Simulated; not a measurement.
Zone-centre phonons of GePt$_{3}$: input and output

The calculation used an electronic-structure code, DFT LDA, scalar-relativistic, plane waves, PAW.

Launched with:
```bash
dft run input.yaml --threads 4 --pin off --max-ram 12288MiB --backend cpu --events-out ev --progress --plain --runs-dir out
```

Input (bare energies are in eV):
```yaml
crystal:
  lattice:
    - [3.89626014, -3.8863821027, 0.0542675455]
    - [3.89626014, 3.8863821027, 0.0542675455]
    - [-3.8326286896, 0.0, 3.8564007877]
  atoms:
    - { symbol: Ge, position: [0.2712407764, 0.2712407764, 0.4982013036] }
    - { symbol: Ge, position: [0.7287592236, 0.7287592236, 0.5017986964] }
    - { symbol: Pt, position: [0.2651387517, 0.7348612483, 0.5] }
    - { symbol: Pt, position: [0.7348612483, 0.2651387517, 0.5] }
    - { symbol: Pt, position: [0.7196714566, 0.7196714566, 0.046235939] }
    - { symbol: Pt, position: [0.2803285434, 0.2803285434, 0.953764061] }
    - { symbol: Pt, position: [0.8022279629, 0.1977720371, 0.0] }
    - { symbol: Pt, position: [0.1977720371, 0.8022279629, 0.0] }
basis:
  ecutwfc: 420
kpoints:
  mp_grid: { grid: [8, 8, 10] }
hamiltonian:
  xc: lda
scf:
  occupations: { method: fermi_dirac, width: 0.15 }
output:
  eigenvalues: true
phonons:
  method: dfpt
  eigenvectors: true
```

Results section of the output:
```
--- Phonons (Γ-DFPT): 12 representative perturbations + reference, on 324 of 640 k-points (Σ response iterations 46) ---
  k mesh reduced under 1 symmetry operation, with k and −k counted as one. Each operation leaves every solved perturbation unchanged. A smaller set is not used because it would not reduce the number of displacements ...
  ASR residual: 8.967e-4 → 0.000e0 eV/Å²; symmetrization residual: 1.801e-5 eV/Å²
  ASR residual per site (eV/Å²): 1.10e-4 1.10e-4 8.33e-4 8.33e-4 8.21e-4 8.21e-4 8.97e-4 8.97e-4
  Γ frequencies (cm⁻¹): 0.00 0.00 0.00 53.80 54.27 78.62 86.15 91.83 98.37 100.51 101.56 107.86 114.55 116.99 127.54 135.78 141.91 182.20 184.78 188.88 199.06 199.18 231.02 243.98
  non-analytic LO–TO correction: not included (Born effective charges unavailable; polar crystals: no LO–TO splitting at Γ)
```

Time: 24 min on 4 threads of Intel(R) Xeon(R) Platinum 8259CL CPU @ 2.50GHz (Skylake/Cascade Lake), with other jobs on the host, peak memory 7.5 GiB.

In a metal, frequencies and elastic constants depend on the k mesh and the smearing, soft modes and shear constants most. Spin–orbit coupling is left out, which can shift energies with elements as heavy as these.